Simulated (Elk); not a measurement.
# Eigenvalues along a path: TaInS$_{2}$, speed of light × 3

```
Ta In S
1.0
     3.31575    0.00000    0.00000
    -1.65788    2.87152    0.00000
     0.00000    0.00000    8.83041
Ta In S
1 1 2
Direct
  0.00000 0.00000 0.50000
  0.66667 0.33333 0.00000
  0.66667 0.33333 0.67589
  0.66667 0.33333 0.32411
```

The cell is Materials Project entry mp-22332, used as a structure alone.

Computed with Elk 11.2.3 (with local patches); functional PBEsol, with spin–orbit coupling. Settings: a Γ-centred 9×9×3 k mesh, Fermi–Dirac smearing of 0.054 eV, R·Kmax = 7.5, lmax = 8, sphere radii Ta 2.47, In 2.30, S 1.94 bohr, no spin polarisation. Methods: all-electron APW+lo with Dirac cores.

This run: speed of light scaled by 3.

The speed of light is scaled for the sake of the experiment; factors under 1 make relativity stronger than in nature.

Elk adds spin–orbit coupling in a second variation, which leaves splittings of heavy p states low (gaps of thallium halides came out 0.2 eV above those of Dirac's equation). Elk's basis wasn't converged run by run.

Path points, in fractions of the reciprocal vectors: Γ (0.000, 0.000, 0.000), M (0.500, 0.000, 0.000), K (0.333, 0.333, 0.000), A (0.000, 0.000, 0.500), L (0.500, 0.000, 0.500), H (0.333, 0.333, 0.500). Levels in eV from the Fermi level; bands 29 to 74, counted from the lowest band of the run. The gap is zero.

```
# k(1/Å) point b29 b30 b31 b32 b33 b34 b35 b36 b37 b38 b39 b40 b41 b42 b43 b44 b45 b46 b47 b48 b49 b50 b51 b52 b53 b54 b55 b56 b57 b58 b59 b60 b61 b62 b63 b64 b65 b66 b67 b68 b69 b70 b71 b72 b73 b74
0.000 Γ -15.71 -15.71 -15.64 -15.64 -15.55 -15.55 -15.43 -15.43 -15.40 -15.40 -14.17 -14.17 -12.96 -12.96 -7.80 -7.80 -4.82 -4.82 -3.61 -3.61 -2.86 -2.86 -2.84 -2.84 -1.80 -1.80 -1.78 -1.78 0.83 0.83 2.76 2.76 2.77 2.77 2.83 2.83 2.84 2.84 3.08 3.08 5.08 5.08 7.50 7.50 9.89 9.89
0.182 - -15.70 -15.70 -15.63 -15.63 -15.55 -15.55 -15.44 -15.44 -15.40 -15.40 -14.08 -14.08 -12.93 -12.93 -7.68 -7.68 -4.71 -4.71 -3.69 -3.69 -3.10 -3.10 -2.76 -2.76 -1.95 -1.95 -1.89 -1.89 0.66 0.66 2.46 2.46 2.75 2.75 2.77 2.77 2.98 2.98 3.43 3.43 5.56 5.56 7.93 7.93 8.60 8.60
0.365 - -15.68 -15.68 -15.62 -15.62 -15.51 -15.51 -15.46 -15.46 -15.42 -15.42 -13.82 -13.82 -12.85 -12.85 -7.33 -7.33 -4.45 -4.45 -3.89 -3.89 -3.63 -3.63 -2.52 -2.52 -2.33 -2.33 -2.18 -2.18 0.15 0.15 2.25 2.25 2.63 2.63 2.74 2.74 3.46 3.46 3.96 3.96 6.34 6.34 6.73 6.73 8.52 8.52
0.547 - -15.69 -15.69 -15.59 -15.59 -15.49 -15.49 -15.46 -15.46 -15.42 -15.42 -13.45 -13.45 -12.74 -12.74 -6.79 -6.79 -4.53 -4.53 -4.20 -4.20 -3.75 -3.75 -2.75 -2.75 -2.55 -2.55 -2.19 -2.19 -0.43 -0.43 2.37 2.37 2.60 2.60 2.85 2.85 3.98 3.98 4.07 4.07 4.54 4.54 7.55 7.55 7.63 7.63
0.729 - -15.71 -15.71 -15.58 -15.58 -15.48 -15.48 -15.45 -15.45 -15.37 -15.37 -13.05 -13.05 -12.62 -12.62 -6.22 -6.22 -4.93 -4.93 -4.57 -4.57 -3.41 -3.41 -3.10 -3.10 -2.83 -2.83 -1.91 -1.91 -0.72 -0.72 1.91 1.91 2.73 2.73 2.76 2.76 3.18 3.18 4.37 4.37 5.02 5.02 6.77 6.77 7.40 7.40
0.912 - -15.73 -15.73 -15.59 -15.59 -15.47 -15.47 -15.44 -15.44 -15.33 -15.33 -12.73 -12.73 -12.53 -12.53 -5.97 -5.97 -5.06 -5.06 -4.87 -4.87 -3.33 -3.33 -2.98 -2.98 -2.90 -2.90 -1.73 -1.73 -0.83 -0.83 0.35 0.35 3.04 3.04 3.09 3.09 3.48 3.48 4.57 4.57 5.41 5.41 6.24 6.24 6.71 6.71
1.094 M -15.74 -15.74 -15.60 -15.60 -15.46 -15.46 -15.44 -15.44 -15.31 -15.31 -12.60 -12.60 -12.49 -12.49 -5.97 -5.97 -5.04 -5.04 -4.99 -4.99 -3.41 -3.41 -3.02 -3.02 -2.09 -2.09 -1.67 -1.67 -1.66 -1.66 0.05 0.05 3.20 3.20 3.23 3.23 3.68 3.68 4.64 4.64 5.70 5.70 6.04 6.04 6.23 6.23
1.252 - -15.72 -15.72 -15.60 -15.60 -15.47 -15.47 -15.44 -15.44 -15.32 -15.32 -12.58 -12.57 -12.48 -12.48 -5.87 -5.86 -5.05 -5.05 -5.01 -5.01 -3.53 -3.53 -2.91 -2.91 -2.20 -2.18 -1.87 -1.86 -1.47 -1.47 0.06 0.08 3.16 3.19 3.41 3.42 3.73 3.77 4.20 4.20 4.95 4.95 5.96 5.96 6.47 6.48
1.410 - -15.66 -15.66 -15.59 -15.59 -15.48 -15.48 -15.45 -15.45 -15.36 -15.36 -12.51 -12.49 -12.44 -12.44 -5.57 -5.57 -5.23 -5.22 -4.94 -4.93 -3.60 -3.60 -2.91 -2.89 -2.85 -2.84 -1.56 -1.55 -1.19 -1.19 0.14 0.17 2.85 2.86 3.22 3.22 3.59 3.60 3.89 3.90 4.05 4.10 6.38 6.38 6.86 6.87
1.568 - -15.59 -15.59 -15.58 -15.58 -15.49 -15.49 -15.46 -15.46 -15.41 -15.41 -12.43 -12.41 -12.40 -12.40 -5.43 -5.43 -5.14 -5.13 -4.84 -4.83 -3.74 -3.72 -3.48 -3.48 -2.96 -2.95 -1.00 -0.99 -0.78 -0.77 0.31 0.34 1.45 1.45 2.46 2.47 3.21 3.22 4.42 4.44 4.46 4.51 6.76 6.77 7.11 7.12
1.726 K -15.57 -15.57 -15.55 -15.55 -15.48 -15.47 -15.47 -15.47 -15.44 -15.44 -12.39 -12.39 -12.39 -12.37 -5.52 -5.52 -4.77 -4.77 -4.75 -4.74 -4.30 -4.27 -3.25 -3.24 -3.19 -3.19 -0.39 -0.39 -0.31 -0.29 -0.05 -0.02 0.60 0.64 2.18 2.19 3.10 3.12 4.67 4.68 4.69 4.72 6.70 6.70 7.33 7.33
1.936 - -15.58 -15.58 -15.58 -15.58 -15.50 -15.50 -15.47 -15.47 -15.39 -15.39 -12.49 -12.47 -12.42 -12.42 -5.33 -5.32 -5.32 -5.32 -4.71 -4.70 -3.65 -3.63 -3.63 -3.62 -2.78 -2.78 -1.89 -1.89 -0.11 -0.08 0.78 0.79 1.31 1.32 2.65 2.66 3.14 3.15 4.21 4.26 4.39 4.40 6.55 6.56 7.29 7.29
2.147 - -15.62 -15.62 -15.59 -15.59 -15.52 -15.52 -15.46 -15.46 -15.37 -15.37 -12.81 -12.79 -12.53 -12.53 -5.83 -5.82 -4.78 -4.78 -4.75 -4.75 -3.91 -3.91 -3.02 -3.01 -2.78 -2.77 -2.37 -2.37 -0.57 -0.54 2.14 2.14 2.64 2.65 2.82 2.83 3.06 3.06 3.68 3.69 4.26 4.27 5.78 5.79 7.72 7.72
2.357 - -15.64 -15.64 -15.62 -15.62 -15.51 -15.51 -15.44 -15.44 -15.41 -15.41 -13.26 -13.26 -12.68 -12.68 -6.49 -6.49 -4.59 -4.59 -4.16 -4.15 -3.69 -3.68 -3.57 -3.57 -2.38 -2.36 -2.12 -2.11 -0.58 -0.57 2.38 2.40 2.43 2.46 3.09 3.11 4.01 4.02 4.04 4.04 4.97 4.97 5.05 5.05 8.22 8.22
2.568 - -15.66 -15.66 -15.63 -15.63 -15.50 -15.50 -15.46 -15.46 -15.42 -15.42 -13.72 -13.72 -12.82 -12.82 -7.18 -7.17 -4.36 -4.36 -3.93 -3.93 -3.76 -3.76 -2.78 -2.78 -2.47 -2.45 -2.00 -1.99 -0.03 -0.02 2.21 2.23 2.46 2.49 2.85 2.87 3.54 3.55 4.25 4.25 6.13 6.14 6.99 7.00 7.20 7.20
2.778 - -15.70 -15.70 -15.63 -15.63 -15.54 -15.54 -15.44 -15.44 -15.40 -15.40 -14.05 -14.05 -12.92 -12.92 -7.64 -7.64 -4.68 -4.68 -3.71 -3.71 -3.17 -3.17 -2.74 -2.73 -2.04 -2.03 -1.89 -1.88 0.60 0.60 2.41 2.42 2.71 2.73 2.77 2.79 3.03 3.03 3.51 3.51 5.71 5.71 8.06 8.06 8.40 8.41
2.989 Γ -15.71 -15.71 -15.64 -15.64 -15.55 -15.55 -15.43 -15.43 -15.40 -15.40 -14.17 -14.17 -12.96 -12.96 -7.80 -7.80 -4.82 -4.82 -3.61 -3.61 -2.86 -2.86 -2.84 -2.84 -1.80 -1.80 -1.78 -1.78 0.83 0.83 2.76 2.76 2.77 2.77 2.83 2.83 2.84 2.84 3.08 3.08 5.08 5.08 7.50 7.50 9.89 9.89
3.167 - -15.71 -15.71 -15.64 -15.64 -15.55 -15.55 -15.44 -15.44 -15.40 -15.40 -14.18 -14.18 -12.96 -12.96 -7.57 -7.57 -5.66 -5.66 -2.86 -2.86 -2.84 -2.84 -2.61 -2.61 -1.80 -1.80 -1.79 -1.79 0.25 0.25 2.75 2.75 2.76 2.77 2.84 2.85 2.86 2.86 3.09 3.09 5.18 5.18 7.50 7.50 9.87 9.87
3.345 A -15.70 -15.70 -15.64 -15.64 -15.55 -15.55 -15.43 -15.43 -15.40 -15.40 -14.19 -14.19 -12.96 -12.96 -7.16 -7.16 -6.39 -6.39 -2.86 -2.86 -2.84 -2.84 -1.80 -1.80 -1.79 -1.79 -1.40 -1.40 -0.79 -0.79 2.74 2.74 2.76 2.76 2.86 2.86 2.88 2.88 3.10 3.10 5.26 5.26 7.51 7.51 9.84 9.84
3.527 - -15.69 -15.69 -15.63 -15.63 -15.55 -15.55 -15.44 -15.44 -15.40 -15.40 -14.10 -14.10 -12.93 -12.93 -7.06 -7.06 -6.28 -6.28 -3.10 -3.10 -2.76 -2.76 -2.20 -2.20 -1.96 -1.96 -1.21 -1.21 -0.71 -0.71 2.15 2.15 2.72 2.72 2.80 2.80 2.95 2.95 3.69 3.69 5.72 5.72 7.85 7.85 8.80 8.80
3.709 - -15.68 -15.68 -15.62 -15.62 -15.51 -15.51 -15.46 -15.46 -15.41 -15.41 -13.85 -13.85 -12.84 -12.84 -6.76 -6.76 -6.00 -6.00 -3.67 -3.67 -2.83 -2.83 -2.51 -2.51 -2.33 -2.33 -1.23 -1.23 -0.56 -0.56 1.42 1.42 2.68 2.68 2.86 2.86 3.42 3.42 4.20 4.20 6.34 6.34 6.91 6.91 8.43 8.43
3.892 - -15.69 -15.69 -15.59 -15.59 -15.48 -15.48 -15.46 -15.46 -15.42 -15.42 -13.48 -13.48 -12.72 -12.72 -6.26 -6.26 -5.70 -5.70 -4.25 -4.25 -3.46 -3.46 -2.76 -2.76 -2.18 -2.18 -1.45 -1.45 -0.66 -0.66 1.29 1.29 2.64 2.64 3.18 3.18 3.90 3.90 4.25 4.25 4.52 4.52 7.59 7.59 7.76 7.76
4.074 - -15.71 -15.71 -15.57 -15.57 -15.48 -15.48 -15.44 -15.44 -15.37 -15.37 -13.08 -13.08 -12.59 -12.59 -5.64 -5.64 -5.64 -5.64 -4.59 -4.59 -3.96 -3.96 -3.11 -3.11 -1.89 -1.89 -1.66 -1.66 -0.89 -0.89 1.86 1.86 1.98 1.98 2.80 2.80 3.90 3.90 4.20 4.20 4.68 4.68 6.63 6.63 7.00 7.00
4.256 - -15.73 -15.73 -15.59 -15.59 -15.46 -15.46 -15.44 -15.44 -15.33 -15.33 -12.76 -12.76 -12.49 -12.49 -5.80 -5.80 -5.20 -5.20 -4.72 -4.72 -4.03 -4.03 -3.34 -3.34 -1.76 -1.76 -1.71 -1.71 -0.89 -0.89 0.42 0.42 2.72 2.72 3.07 3.07 4.14 4.14 4.31 4.31 4.70 4.70 5.43 5.43 6.68 6.68
4.439 L -15.74 -15.74 -15.60 -15.60 -15.46 -15.46 -15.43 -15.43 -15.31 -15.31 -12.64 -12.64 -12.45 -12.45 -5.89 -5.89 -5.14 -5.14 -4.77 -4.77 -3.84 -3.84 -3.42 -3.42 -1.75 -1.75 -1.65 -1.65 -0.82 -0.82 -0.30 -0.30 3.23 3.23 3.40 3.40 4.21 4.21 4.29 4.29 4.33 4.33 5.08 5.08 6.58 6.58
4.597 - -15.72 -15.72 -15.59 -15.59 -15.47 -15.47 -15.44 -15.44 -15.32 -15.32 -12.61 -12.61 -12.44 -12.44 -5.79 -5.79 -5.16 -5.16 -4.75 -4.75 -3.96 -3.95 -3.33 -3.33 -2.07 -2.04 -1.61 -1.61 -0.62 -0.60 -0.29 -0.29 3.00 3.01 3.41 3.44 3.88 3.88 4.41 4.42 4.49 4.50 5.28 5.29 5.72 5.72
4.755 - -15.66 -15.66 -15.59 -15.59 -15.48 -15.48 -15.45 -15.45 -15.36 -15.36 -12.55 -12.53 -12.40 -12.40 -5.50 -5.49 -5.28 -5.28 -4.70 -4.69 -4.03 -4.03 -3.22 -3.22 -2.85 -2.83 -1.25 -1.25 -0.29 -0.27 -0.26 -0.25 2.70 2.72 2.82 2.83 3.32 3.35 4.63 4.64 4.83 4.84 4.95 4.96 5.89 5.90
4.913 - -15.59 -15.59 -15.58 -15.58 -15.49 -15.49 -15.46 -15.46 -15.41 -15.41 -12.47 -12.45 -12.37 -12.36 -5.46 -5.46 -5.07 -5.06 -4.63 -4.62 -3.90 -3.90 -3.68 -3.66 -3.22 -3.21 -0.74 -0.74 -0.13 -0.12 0.07 0.10 1.46 1.47 2.38 2.39 3.25 3.28 4.13 4.14 5.28 5.29 5.44 5.47 6.52 6.54
5.070 H -15.58 -15.58 -15.56 -15.56 -15.48 -15.48 -15.47 -15.47 -15.44 -15.44 -12.43 -12.41 -12.35 -12.35 -5.55 -5.55 -4.72 -4.72 -4.55 -4.54 -4.24 -4.21 -3.73 -3.72 -3.32 -3.32 -0.26 -0.24 0.14 0.17 0.27 0.31 0.37 0.37 2.18 2.18 3.27 3.31 4.00 4.02 5.64 5.67 5.79 5.81 5.81 5.82
5.281 - -15.58 -15.58 -15.58 -15.58 -15.50 -15.50 -15.47 -15.47 -15.39 -15.39 -12.53 -12.51 -12.39 -12.39 -5.36 -5.36 -5.17 -5.17 -4.52 -4.52 -4.20 -4.20 -3.59 -3.57 -3.03 -3.02 -1.29 -1.29 -0.07 -0.04 0.95 0.96 1.32 1.33 2.23 2.23 3.33 3.35 4.05 4.06 5.45 5.47 5.66 5.66 5.92 5.94
5.492 - -15.62 -15.62 -15.59 -15.59 -15.52 -15.52 -15.46 -15.46 -15.37 -15.37 -12.84 -12.82 -12.50 -12.50 -5.41 -5.40 -5.17 -5.17 -4.65 -4.64 -4.51 -4.51 -2.94 -2.94 -2.82 -2.80 -1.64 -1.64 -0.52 -0.49 1.65 1.66 2.21 2.23 2.74 2.76 3.44 3.45 3.87 3.89 5.01 5.01 5.28 5.28 6.65 6.66
5.702 - -15.64 -15.64 -15.62 -15.61 -15.51 -15.51 -15.44 -15.44 -15.41 -15.41 -13.29 -13.28 -12.65 -12.65 -5.96 -5.96 -5.55 -5.54 -4.38 -4.37 -3.83 -3.83 -2.99 -2.98 -2.37 -2.35 -1.38 -1.38 -0.63 -0.61 1.19 1.20 2.82 2.83 3.04 3.05 3.98 4.00 4.34 4.37 4.77 4.78 5.32 5.32 7.74 7.75
5.913 - -15.66 -15.66 -15.63 -15.63 -15.50 -15.50 -15.46 -15.46 -15.42 -15.42 -13.74 -13.74 -12.81 -12.81 -6.62 -6.62 -5.90 -5.89 -3.84 -3.84 -2.95 -2.95 -2.64 -2.63 -2.46 -2.45 -1.17 -1.17 -0.54 -0.53 1.26 1.27 2.62 2.63 2.80 2.82 3.69 3.71 4.38 4.39 6.21 6.22 6.88 6.89 7.39 7.39
6.123 - -15.69 -15.69 -15.63 -15.63 -15.54 -15.54 -15.44 -15.44 -15.41 -15.41 -14.07 -14.07 -12.92 -12.92 -7.03 -7.03 -6.25 -6.25 -3.17 -3.17 -2.73 -2.73 -2.28 -2.28 -2.03 -2.03 -1.18 -1.18 -0.69 -0.69 2.02 2.02 2.70 2.71 2.77 2.78 3.02 3.04 3.79 3.79 5.87 5.87 7.87 7.88 8.76 8.77
6.334 A -15.70 -15.70 -15.64 -15.64 -15.55 -15.55 -15.43 -15.43 -15.40 -15.40 -14.19 -14.19 -12.96 -12.96 -7.16 -7.16 -6.39 -6.39 -2.86 -2.86 -2.84 -2.84 -1.80 -1.80 -1.79 -1.79 -1.40 -1.40 -0.79 -0.79 2.74 2.74 2.76 2.76 2.86 2.86 2.88 2.88 3.10 3.10 5.26 5.26 7.51 7.51 9.84 9.84
```

The Elk run behind this (4 atoms in its input) took 10 min (wall time) on one thread of Arm Neoverse N1. Launch command: `OMP_NUM_THREADS=1 elk`. The host was shared with other jobs.
